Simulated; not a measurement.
Method: DFT PBE, scalar-relativistic, plane waves, PAW. All cells share a 420 eV cutoff and Γ-centred k meshes spaced at most 0.3 Å⁻¹ (0.19 for metals, 2π included).

Temperature and zero-point effects are left out. Larger cells and other orderings weren't all tried, so the list isn't exhaustive. The k mesh leaves about 4 meV/atom of noise in metals. No run is spin-polarised.

**Question.** Which is lower for RhS2, the fluorite or the pyrite structure, and by how much?

**Answer.** The pyrite structure, by 292 meV/atom. It takes 15.9 Å³/atom against 16.5.

Time and hardware: 4 of the runs behind this (PBE cell relaxation) took 10 s to 2.9 min of wall time each, on 1 to 2 threads of Arm Neoverse V1 or Arm Neoverse V2 (where recorded). Some shared hosts; development build.
